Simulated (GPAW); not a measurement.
# PtS2 (P-3m1) in GPAW: settings compared

The runs below take PtS2 through relaxation of cell and atoms, single point, with PBEsol, PBE.

Everything below comes from runs of GPAW 26.7.0. Logs are shortened: lines on timing, memory, paths and dates and some standing lists are left out, and cuts for length are marked. The log counts tension as positive stress, the text compression.

## Step 1: Starting point

It takes space group P-3m1 (No. 164, trigonal). The conventional cell has a = 3.543 Å, b = 3.543 Å, c = 5.039 Å, α = 90.00°, β = 90.00°, γ = 120.00°. Around Pt (site symmetry -3m) lie 6 S at 2.34 Å. S (site symmetry 3m) has 3 Pt at 2.34 Å as nearest neighbours.

## Step 2: Relaxation of cell and atoms, PBEsol

File run.py:

```python
from ase import Atoms
from ase.filters import FrechetCellFilter
from ase.io import write
from ase.optimize import LBFGS
from gpaw import GPAW, PW, setup_paths

setup_paths.insert(0, '.')

atoms = Atoms(['Pt', 'S', 'S'],
              cell=[[3.5432, 0.0, 0.0],
                    [-1.7716, 3.0685012107, 0.0],
                    [0.0, 0.0, 5.0388]],
              scaled_positions=[[0.0, 0.0, 0.0],
                                [0.6666666667, 0.3333333333, 0.773],
                                [0.3333333333, 0.6666666667, 0.227]],
              pbc=True)

calc = GPAW(mode=PW(600),
            xc='PBEsol',
            kpts={'size': (9, 9, 5), 'gamma': True},
            occupations={'name': 'fermi-dirac', 'width': 0.05},
            nbands=26,
            convergence={'density': 1e-05, 'forces': 0.0001},
            maxiter=150,
            txt='gpaw.txt')
atoms.calc = calc
opt = LBFGS(FrechetCellFilter(atoms), trajectory='relax.traj', logfile='-')
done = opt.run(fmax=0.01, steps=60)
calc.write('gs.gpw')
write('result.traj', atoms)
print('Converged:', done)
print('Cell:', atoms.cell.cellpar().round(4))
print('Volume:', round(atoms.get_volume(), 4))
print(atoms.get_scaled_positions().round(5))
```

Potentials or basis: PAW data sets generated in the run's folder for this functional, pw.

Launch:

```
> gpaw-setup -f PBEsol Pt S
> OMP_NUM_THREADS=1 python run.py
```

gpaw.txt:

```text
__  _  _
 | _ |_)|_||  |
 |__||  | ||/\| - 26.7.0

Input parameters:
  mode=PW(ecut=600.0),
  convergence={'density': 1e-05, 'forces': 0.0001},
  kpts=MonkhorstPack(size=(9, 9, 5), gamma=True),
  maxiter=150,
  nbands=26,
  occupations=Occupations(name='fermi-dirac', width=0.05),
  xc=XC(name='PBEsol')

Diagonalizing LCAO Hamiltonian
Converting LCAO to pw mode

            S

         S

       Pt

Atoms  # Å, Bohr magnetons
|   | symbol |         x |        y |        z |    initial magnetic moments |
|---|--------|-----------|----------|----------|-----------------------------|
| 0 |     Pt |  0.000000 | 0.000000 | 0.000000 | ( 0.0000,  0.0000,  0.0000) |
| 1 |      S |  1.771600 | 1.022834 | 3.894992 | ( 0.0000,  0.0000,  0.0000) |
| 2 |      S | -0.000000 | 2.045667 | 1.143808 | ( 0.0000,  0.0000,  0.0000) |

Unit cell  # Å
| periodic |         x |        y |        z |  lengths |     angles |
|----------|-----------|----------|----------|----------|------------|
|      yes |  3.543200 | 0.000000 | 0.000000 | 3.543200 |  90.000000 |
|      yes | -1.771600 | 3.068501 | 0.000000 | 3.543200 |  90.000000 |
|      yes |  0.000000 | 0.000000 | 5.038800 | 5.038800 | 120.000000 |

Number of symmetries: 12
Symmetry operations  # r_c * U_cc + t_c -> r_c
|    | kind |            matrix            |
|----|------|------------------------------|
|  0 |  σ   |  1, 1, 0,  0,-1, 0,  0, 0, 1 |
|  1 |  S6  |  1, 1, 0, -1, 0, 0,  0, 0,-1 |
|  2 |  E   |  1, 0, 0,  0, 1, 0,  0, 0, 1 |
|  3 |  C2  |  1, 0, 0, -1,-1, 0,  0, 0,-1 |
|  4 |  C2  |  0, 1, 0,  1, 0, 0,  0, 0,-1 |
|  5 |  C3  |  0, 1, 0, -1,-1, 0,  0, 0, 1 |
|  6 |  S6  |  0,-1, 0,  1, 1, 0,  0, 0,-1 |
|  7 |  σ   |  0,-1, 0, -1, 0, 0,  0, 0, 1 |
|  8 |  σ   | -1, 0, 0,  1, 1, 0,  0, 0, 1 |
|  9 |  i   | -1, 0, 0,  0,-1, 0,  0, 0,-1 |
| 10 |  C3  | -1,-1, 0,  1, 0, 0,  0, 0, 1 |
| 11 |  C2  | -1,-1, 0,  0, 1, 0,  0, 0,-1 |
[... 221 lines left out ...]
Atoms  # Å, Bohr magnetons
|   | symbol |         x |         y |        z |    initial magnetic moments |
|---|--------|-----------|-----------|----------|-----------------------------|
| 0 |     Pt |  0.000000 | -0.000000 | 0.000000 | ( 0.0000,  0.0000,  0.0000) |
| 1 |      S |  1.777979 |  1.026516 | 3.893546 | ( 0.0000,  0.0000,  0.0000) |
| 2 |      S | -0.000000 |  2.053033 | 1.161349 | ( 0.0000,  0.0000,  0.0000) |

Unit cell  # Å
| periodic |         x |        y |        z |  lengths |     angles |
|----------|-----------|----------|----------|----------|------------|
|      yes |  3.555957 | 0.000000 | 0.000000 | 3.555957 |  90.000000 |
|      yes | -1.777979 | 3.079549 | 0.000000 | 3.555957 |  90.000000 |
|      yes |  0.000000 | 0.000000 | 5.054895 | 5.054895 | 120.000000 |

Number of symmetries: 12
Symmetry operations  # r_c * U_cc + t_c -> r_c
|    | kind |            matrix            |
|----|------|------------------------------|
|  0 |  σ   |  1, 1, 0,  0,-1, 0,  0, 0, 1 |
|  1 |  S6  |  1, 1, 0, -1, 0, 0,  0, 0,-1 |
|  2 |  E   |  1, 0, 0,  0, 1, 0,  0, 0, 1 |
|  3 |  C2  |  1, 0, 0, -1,-1, 0,  0, 0,-1 |
|  4 |  C2  |  0, 1, 0,  1, 0, 0,  0, 0,-1 |
|  5 |  C3  |  0, 1, 0, -1,-1, 0,  0, 0, 1 |
|  6 |  S6  |  0,-1, 0,  1, 1, 0,  0, 0,-1 |
|  7 |  σ   |  0,-1, 0, -1, 0, 0,  0, 0, 1 |
|  8 |  σ   | -1, 0, 0,  1, 1, 0,  0, 0, 1 |
|  9 |  i   | -1, 0, 0,  0,-1, 0,  0, 0,-1 |
| 10 |  C3  | -1,-1, 0,  1, 0, 0,  0, 0, 1 |
| 11 |  C2  | -1,-1, 0,  0, 1, 0,  0, 0,-1 |
[... 938 lines left out ...]
Gap: 0.778 eV
Transition (v -> c):
  (s=0, k=0, n=13, [0.00, 0.00, 0.00]) -> (s=0, k=26, n=14, [0.33, 0.33, 0.00])
Direct/indirect transitions are different
Direct gap: 0.932 eV
Transition at: (s=0, k=12, n=13, [0.22, 0.00, -0.20])

Stress tensor  # eV/Ang^3
|         x |        y |        z |
|-----------|----------|----------|
|  0.006283 | 0.000000 | 0.000000 |
| -0.000000 | 0.006283 | 0.000000 |
|  0.000000 | 0.000000 | 0.004531 |

Forces  # eV/Ang
|       x |        y |        z |
|---------|----------|----------|
| 0.00000 |  0.00000 |  0.00000 |  # Pt   0
| 0.00000 |  0.00000 |  0.00014 |  # S    1
| 0.00000 | -0.00000 | -0.00014 |  # S    2
[... 229 lines left out ...]
Gap: 0.753 eV
Transition (v -> c):
  (s=0, k=0, n=13, [0.00, 0.00, 0.00]) -> (s=0, k=26, n=14, [0.33, 0.33, 0.00])
Direct/indirect transitions are different
Direct gap: 0.940 eV
Transition at: (s=0, k=12, n=13, [0.22, 0.00, -0.20])

Stress tensor  # eV/Ang^3
|        x |         y |         z |
|----------|-----------|-----------|
| 0.003914 |  0.000000 |  0.000000 |
| 0.000000 |  0.003914 | -0.000000 |
| 0.000000 | -0.000000 |  0.005465 |

Forces  # eV/Ang
|        x |       y |        z |
|----------|---------|----------|
|  0.00000 | 0.00000 |  0.00000 |  # Pt   0
| -0.00000 | 0.00000 |  0.03139 |  # S    1
|  0.00000 | 0.00000 | -0.03139 |  # S    2
[... 478 lines left out ...]
Gap: 0.746 eV
Transition (v -> c):
  (s=0, k=0, n=13, [0.00, 0.00, 0.00]) -> (s=0, k=26, n=14, [0.33, 0.33, 0.00])
Direct/indirect transitions are different
Direct gap: 0.947 eV
Transition at: (s=0, k=12, n=13, [0.22, 0.00, -0.20])

Stress tensor  # eV/Ang^3
|         x |         y |        z |
|-----------|-----------|----------|
| -0.001115 | -0.000000 | 0.000000 |
| -0.000000 | -0.001115 | 0.000000 |
|  0.000000 |  0.000000 | 0.003348 |

Forces  # eV/Ang
|        x |       y |        z |
|----------|---------|----------|
| -0.00000 | 0.00000 |  0.00000 |  # Pt   0
| -0.00000 | 0.00000 | -0.00665 |  # S    1
|  0.00000 | 0.00000 |  0.00665 |  # S    2
[... 484 lines left out ...]
Stress tensor  # eV/Ang^3
|         x |         y |         z |
|-----------|-----------|-----------|
| -0.003576 |  0.000000 |  0.000000 |
|  0.000000 | -0.003576 | -0.000000 |
|  0.000000 | -0.000000 |  0.001061 |

Forces  # eV/Ang
|       x |       y |        z |
|---------|---------|----------|
| 0.00000 | 0.00000 |  0.00000 |  # Pt   0
| 0.00000 | 0.00000 | -0.05556 |  # S    1
| 0.00000 | 0.00000 |  0.05556 |  # S    2

Interpolating wave functions to new cell

            S

         S

       Pt
[... 730 lines left out ...]
Stress tensor  # eV/Ang^3
|         x |         y |         z |
|-----------|-----------|-----------|
| -0.009467 |  0.000000 |  0.000000 |
|  0.000000 | -0.009467 | -0.000000 |
|  0.000000 | -0.000000 | -0.006973 |

Forces  # eV/Ang
|       x |       y |        z |
|---------|---------|----------|
| 0.00000 | 0.00000 |  0.00000 |  # Pt   0
| 0.00000 | 0.00000 | -0.18045 |  # S    1
| 0.00000 | 0.00000 |  0.18045 |  # S    2

Interpolating wave functions to new cell

            S

         S

       Pt
[... 734 lines left out ...]
Forces  # eV/Ang
|        x |       y |        z |
|----------|---------|----------|
|  0.00000 | 0.00000 |  0.00000 |  # Pt   0
| -0.00000 | 0.00000 | -0.00083 |  # S    1
|  0.00000 | 0.00000 |  0.00083 |  # S    2

# Writing to gs.gpw (mode='')
```

stdout:

```text
Step          Energy          fmax
LBFGS:    0      -17.174431        0.969023
LBFGS:    1      -17.214297        0.624080
LBFGS:    2      -17.239030        0.123898
LBFGS:    3      -17.239759        0.107413
LBFGS:    4      -17.241295        0.117347
LBFGS:    5      -17.242303        0.101569
[... 8 lines left out ...]
LBFGS:   14      -17.249990        0.018601
LBFGS:   15      -17.250024        0.000974
Converged: True
Cell: [  3.5724   3.5724   4.7322  90.      90.     120.    ]
Volume: 52.3019
[[0.      0.      0.     ]
 [0.66667 0.33333 0.74681]
 [0.33333 0.66667 0.25319]]
```

Run time: 13 min. Hardware: 1 thread of Arm Neoverse V1, shared host; peak memory 0.4 GiB.

What came out:

* Free energy: -17.2500 eV
* Relaxed volume: 17.43 Å³/atom
* Relaxed cell: a = 3.572 Å, b = 3.572 Å, c = 4.732 Å, α = 90.00°, β = 90.00°, γ = 120.00°
* Space group after relaxing (to 0.05 Å): P-3m1 (No. 164)
* Energy gained by relaxing: 25.1 meV/atom
* Ionic steps: 16
* Pressure after relaxing: 0.0 GPa
* Band gap on the k mesh: 0.20 eV, indirect (least direct gap 0.84 eV)

Step by step:
```csv
step,energy change (eV),largest force (eV/Å),pressure (GPa),volume (Å³)
1,0.0000,0.9690,6.37,54.78
2,-0.0399,0.6221,3.49,55.35
3,-0.0646,0.1229,-0.45,56.17
4,-0.0653,0.0794,-0.69,56.17
5,-0.0669,0.0001,-0.91,56.03
6,-0.0679,0.0314,-0.71,55.76
7,-0.0683,0.0152,-0.28,55.50
8,-0.0684,0.0067,-0.06,55.41
9,-0.0685,0.0246,0.09,55.34
10,-0.0687,0.0556,0.33,55.18
11,-0.0693,0.0998,0.67,54.79
12,-0.0707,0.1560,1.13,53.94
13,-0.0722,0.1804,1.38,52.80
14,-0.0738,0.1291,0.97,52.26
15,-0.0751,0.0198,0.07,52.31
16,-0.0752,0.0008,0.00,52.30
```

Final structure:
```
CELL_PARAMETERS angstrom
3.57241 0.00000 0.00000
-1.78621 3.09380 0.00000
0.00000 0.00000 4.73220
ATOMIC_POSITIONS crystal
Pt 0.00000 0.00000 0.00000
S 0.66667 0.33333 0.74681
S 0.33333 0.66667 0.25319
```

Levels at points of the mesh, in eV from the valence-band top:
```csv
k point,band 11,band 12,band 13,band 14,band 15,band 16,band 17,band 18
"(0.00, 0.00, 0.00)",-2.44,-1.54,-1.54,0.00,1.33,1.33,3.61,4.97
```

Caveat: the real-space grid changes only in steps as the cell moves; spin-orbit coupling is left out, which moves the levels of the heavy elements; an odd mesh through Γ misses points on the zone boundary, where band edges often lie.

## Step 3: Single point, PBE

File run.py:

```python
from ase.dft.bandgap import bandgap
from ase.io import read, write
from ase.units import GPa
from gpaw import GPAW, PW

atoms = read('PtS2.xyz')

calc = GPAW(mode=PW(600),
            xc='PBE',
            kpts={'size': (9, 9, 5), 'gamma': True},
            occupations={'name': 'methfessel-paxton', 'order': 0, 'width': 0.018000000000000002},
            nbands=26,
            convergence={'density': 1e-05, 'energy': 1e-05},
            maxiter=150,
            txt='gpaw.txt')
atoms.calc = calc
energy = atoms.get_potential_energy()
forces = atoms.get_forces()
stress = atoms.get_stress()
calc.write('gs.gpw')
write('result.traj', atoms)
print(f'Energy: {energy:.6f} eV')
print('Forces (eV/A):')
print(forces.round(4))
print('Stress (GPa):', (stress / GPa).round(3))
print('Fermi level:', round(calc.get_fermi_level(), 4), 'eV')
print(f'Gap: {bandgap(calc)[0]:.4f} eV, direct: {bandgap(calc, direct=True)[0]:.4f} eV')
```

File PtS2.xyz:

```xyz
3
Lattice="3.5432000000 0.0000000000 0.0000000000 -1.7716000000 3.0685012107 0.0000000000 0.0000000000 0.0000000000 5.0388000000" Properties=species:S:1:pos:R:3 pbc="T T T"
Pt     0.0000000000      0.0000000000      0.0000000000
S      1.7716000002      1.0228337368      3.8949924000
S     -0.0000000002      2.0456674739      1.1438076000
```

Potentials or basis: GPAW PAW data sets (gpaw-data 1.2.1), pw.

Launch:

```
> OMP_NUM_THREADS=1 python run.py
```

Run time: 52 s. Hardware: 1 thread of Arm Neoverse V1, shared host; peak memory 0.2 GiB.

The run converged. Its results:

* Free energy: -15.4975 eV
* Pressure: 11.7 GPa
* Largest force: 1.292 eV/Å
* Band gap on the k mesh: 0.99 eV, indirect (least direct gap 1.04 eV)

Forces in eV/Å, atoms in the order of the input:
```
Pt   0.000  0.000  0.000
S    0.000  0.000 -1.292
S    0.000  0.000  1.292
```

Stress tensor (GPa, compression positive):
```
12.33  0.00  0.00
 0.00 12.33  0.00
 0.00  0.00 10.57
```

Levels at points of the mesh, in eV from the valence-band top:
| k point | band 10 | band 11 | band 12 | band 13 | band 14 | band 15 | band 16 | band 17 | band 18 | band 19 |
| --- | --- | --- | --- | --- | --- | --- | --- | --- | --- | --- |
| (0.00, 0.00, 0.00) | -4.00 | -1.80 | -1.13 | -1.13 | -0.12 | 2.43 | 2.43 | 4.77 | 5.77 | 7.86 |

Caveat: spin-orbit coupling is left out, which moves the levels of the heavy elements; an odd mesh through Γ misses points on the zone boundary, where band edges often lie; forces of over 1 eV/Å show positions far from the minimum, so gaps and moduli don't describe the material at rest. As with any semilocal functional, this PBE gap is likely too small.

## Step 4: Single point, PBE

run.py, as its differences from that of step 3:

```diff
@@ -10,3 +10,3 @@
             kpts={'size': (9, 9, 5), 'gamma': True},
-            occupations={'name': 'methfessel-paxton', 'order': 0, 'width': 0.018000000000000002},
+            occupations={'name': 'methfessel-paxton', 'order': 0, 'width': 0.02},
             nbands=26,
```

PtS2.xyz is that of step 3.

Launch:

```
> OMP_NUM_THREADS=1 python run.py
```

It took 52 s on 1 thread of Arm Neoverse V1, shared host; peak memory 0.2 GiB.

It converged, with:

* Free energy: -15.4975 eV
* Pressure: 11.7 GPa
* Largest force: 1.292 eV/Å
* Band gap on the k mesh: 0.99 eV, indirect (least direct gap 1.04 eV)

Forces in eV/Å, atoms in the order of the input:
```
Pt   0.000  0.000  0.000
S    0.000  0.000 -1.292
S    0.000  0.000  1.292
```

Stress tensor (GPa, compression positive):
```
12.33  0.00  0.00
 0.00 12.33  0.00
 0.00  0.00 10.57
```

Levels at points of the mesh, in eV from the valence-band top:
```tsv
k point	band 10	band 11	band 12	band 13	band 14	band 15	band 16	band 17	band 18	band 19
(0.00, 0.00, 0.00)	-4.00	-1.80	-1.13	-1.13	-0.12	2.43	2.43	4.77	5.77	7.86
```

Caveat: spin-orbit coupling is left out, which moves the levels of the heavy elements; an odd mesh through Γ misses points on the zone boundary, where band edges often lie; forces of over 1 eV/Å show positions far from the minimum, so gaps and moduli don't describe the material at rest. As with any semilocal functional, this PBE gap is likely too small.

(Part 1 of 2 ends here.)
